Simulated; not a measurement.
An input for a plane-wave PAW code:

```yaml
crystal:
  lattice:
    - [2.1836092627, -3.5613884628, 0.0]
    - [2.1836092627, 3.5613884628, 0.0]
    - [0.0, 0.0, 14.2491302963]
  atoms:
    - { symbol: Cr, position: [0.3325520727, 0.6674479273, 0.8795886788], spin: 4.2 }
    - { symbol: Cr, position: [0.6674479273, 0.3325520727, 0.3795886788], spin: 4.2 }
    - { symbol: I, position: [0.649287726, 0.350712274, 0.7656058881] }
    - { symbol: I, position: [0.350712274, 0.649287726, 0.2656058881] }
    - { symbol: I, position: [0.9838887617, 0.0161112383, 0.4938054331] }
    - { symbol: I, position: [0.0161112383, 0.9838887617, -0.0061945669] }
basis:
  ecutwfc: 420
  ecutrho_ratio: 4
kpoints:
  mp_grid: { grid: [8, 8, 2] }
hamiltonian:
  xc: pbe
  hubbard: { sites: [{ species: Cr, l: d, u_eff: 3.7 }] }
scf:
  occupations: { method: gaussian, width: 0.05 }
  lower_state_search: "off"
output:
  forces: true
  stress: true
  eigenvalues: true
  populations: true
magnetization:
  spin_polarized: true
relax:
  f_tol: 0.01
  max_steps: 40
  cell: { stress_tol: 0.1, fix: [volume] }
checkpoint:
  read: start.run
```

Launched as:
```sh
dft run input.yaml --threads 4 --pin off --max-ram 7168MiB --backend cpu --events-out ev --progress --plain --runs-dir out
```

The folder start.run holds the converged state of an earlier run on the same cell; the run starts from that state's density and uses only the symmetry operations that the state has.

The chain of runs began from a cell as deposited in COD, expanded in volume. The relaxation kept the space group but changed the cell's proportions, one axis by 11 % at equal volume, so the results may not describe the measured structure.

What will the run give?

Energy lowered by 0.7 meV/atom, pressure 0.2 GPa, gap on the mesh 0.37 eV, site spin moments Cr 3.81; I -0.09 μB (PBE+U, scalar-relativistic).

About how long does the run take on 4 threads of Arm Neoverse V1, on a shared host, and how much memory does it need?

About 3.1 min, with a peak of 1.3 GiB.

Output, machine lines left out:

```
Cr: projections on atomic orbitals take those of the free atom [Ne] 3s2 3p6 3d5 4s1, of charge +0.00 (hamiltonian.pseudopotentials.projection_atoms); the dataset's partial waves leave at most 7.0e-7 of an orbital's norm unspanned inside its sphere
I: projections on atomic orbitals take those of the free atom [Kr] 4d10 5s2 5p5, of charge +0.00 (hamiltonian.pseudopotentials.projection_atoms); the dataset's partial waves leave at most 9.4e-6 of an orbital's norm unspanned inside its sphere
Pseudopotentials: kind: paw
Pseudopotential: Cr, paw, valence charge 14, recommended cutoff 420 eV (normal), Cr.paw
Pseudopotential: I, paw, valence charge 17, recommended cutoff 420 eV (normal), I.paw
Crystal: 6 atoms, lattice volume = 221.622 Å³
Basis set: ecut = 420 eV, 4299 PW (Γ), exchange–correlation on 60×60×192 points (8 copies of the dense FFT grid, shifted against one another)
Bands: 63, of which v1, the nominal top of the filled ones, is band 48 counted from 1 (47 counted from 0)
Symmetry: 4 space group operations
Space group: Cmc21 (ITA 36), of the structure as read, at distance tolerance 6.1e-5 Å
Magnetic group: BNS 36.172 (UNI 270), of the structure as read, at distance tolerance 6.1e-5 Å
k-points: 42 of 128
Initial density: read from a saved state, or passed on in memory by an earlier SCF of this step, an earlier step, the calling program or the single point that the run made first
Starting moments: Σ|m| = 8.4 μB on 2 of 6 sites; this step starts from the density that it was given
Initial wavefunctions: pseudopotential atomic-orbital guess
Functional: x = pbe(κ = 0.804, μ = 0.21951), c = pbe(β = 0.06672)
iter 1 solved again at ethr=7.82e-7 eV; its pass at ethr=3.10e-3 eV (dr2=7.51e-4 eV) is discarded
```

SCF trace (energy estimate counted from the last row; the run made several SCF loops, for ionic steps, more bands or searches for a lower state, numbered loop.iteration):
```
iteration  ΔE (eV)  density residual (eV)  M (μB)
      1.1  4.1e-03                1.10e-6   8.000
      1.2  4.3e-03                2.42e-7   8.000
      1.3  4.3e-03                5.52e-8   8.000
      2.1  1.2e-03                2.54e-4   8.000
      2.2  1.0e-03                1.02e-4   8.000
      2.3  9.5e-04                1.72e-5   8.000
      2.4  9.4e-04                2.87e-6   8.000
      2.5  9.3e-04                7.86e-7   8.000
      2.6  9.3e-04                1.02e-7   8.000
      3.1  1.5e-03                2.73e-3   8.000
      3.2  1.8e-03                9.96e-4   8.000
      3.3  1.8e-03                5.74e-5   8.000
      3.4  1.8e-03                3.25e-5   8.000
        …        …                      …       …
      5.4  4.0e-06                2.42e-8   8.000
      5.5    0.000                4.23e-9   8.000
      5.6    0.000               3.19e-10   8.000
      5.7    0.000               1.51e-11   8.000
```

```
SCF converged after 7 iterations
Magnetization: 8.0000 μB (52.0000 up, 44.0000 down)
Absolute magnetization: 8.9753 μB (∫|ρ↑−ρ↓|, with the PAW one-centre terms)
Per-site moments (μB) at R_I (Å): [(3.81030, 1.14479), (3.81030, 1.14479), (-0.08534, 1.14479), (-0.08534, 1.14479), (-0.08534, 1.14501), (-0.08534, 1.14501)]
Free energy (F): -36806.508432 eV
E sigma→0 (E₀):  -36806.508432 eV
Fermi energy:    5.878259 eV
--- Per-component energies (eV) ---
  E_band       = -2208.311760
  E_kinetic    = 1433.776605
  E_local      = -13693.338062  (includes V_loc(G=0)·N_el)
  E_nonlocal   = -190.367929
  E_hartree    = 6638.416376
  E_xc         = -784.284549
  E_vxc        = -860.615802  (∫ρ·V_xc dr)
  E_hubbard    = 1.932003  (on-site DFT+U / exact-exchange correction)
  E_vhub       = -13.464461  (the Hubbard potential's part of the band-sum identity)
  E_paw        = -21666.648029  (= ΣΔE_a)
  E_vpaw       = -2161.135718  (= ΣTr[D̂ρ^β])
  E_aug_tail   = 0.000644  (compensation charges beyond the density's cutoff)
  E_ewald      = -8545.995491
  E_smearing   =  0.000000  (= −TS)
--- Forces (eV/Å), atoms counted from 1 ---
  atom   1  Cr     0.00000000    -0.00026545     0.00021267
  atom   2  Cr     0.00000000     0.00026545     0.00021267
  atom   3  I      0.00000000     0.00024160     0.00408800
  atom   4  I      0.00000000    -0.00024160     0.00408800
  atom   5  I      0.00000000     0.00011856    -0.00430061
  atom   6  I      0.00000000    -0.00011856    -0.00430061
--- Stress (GPa, compression-positive) ---
        0.143897       0.000000       0.000000
        0.000000       0.158240       0.000000
        0.000000       0.000000       0.212856
  P = ⅓ Tr σ = 0.1717 GPa (1.717 kbar)
--- Relaxed structure (4 steps of the walk, 3 accepted, 1 SCFs on fresh bases) ---
  F+E_penalty+E_count = -36806.50843185 eV   max|allowed force component| = 4.301e-3 eV/Å   (the final SCF, on the basis selected at the relaxed cell)
  cell:  # Å, volume = 221.6219 Å³
    - [2.16878, -3.53911, 0.0]
    - [2.16878, 3.53911, 0.0]
    - [0.0, 0.0, 14.43691]
  atoms:
    - { symbol: Cr, position: [0.33273, 0.66727, 0.87964] }
    - { symbol: Cr, position: [0.66727, 0.33273, 0.37964] }
    - { symbol: I, position: [0.64919, 0.35081, 0.76615] }
    - { symbol: I, position: [0.35081, 0.64919, 0.26615] }
    - { symbol: I, position: [0.98372, 0.01628, 0.49320] }
    - { symbol: I, position: [0.01628, 0.98372, -0.00680] }
--- Löwdin populations: 6 sites ---
  site symbol       q [e]    m [muB]
     0     Cr     13.2483     4.1982
     1     Cr     13.2483     4.1982
     2      I     17.2928    -0.1263
     3      I     17.2928    -0.1263
     4      I     17.2935    -0.1262
     5      I     17.2935    -0.1262
```

Absolute energies hang on the potentials; compare differences alone.

Open d and f shells can converge to several self-consistent states; this is the one that the run reached. For elements this heavy, spin–orbit coupling would shift levels and gaps; it isn't included here. Site moments are of spin, integrated over atomic spheres. The moments were started parallel, and the real magnetic order may be another.
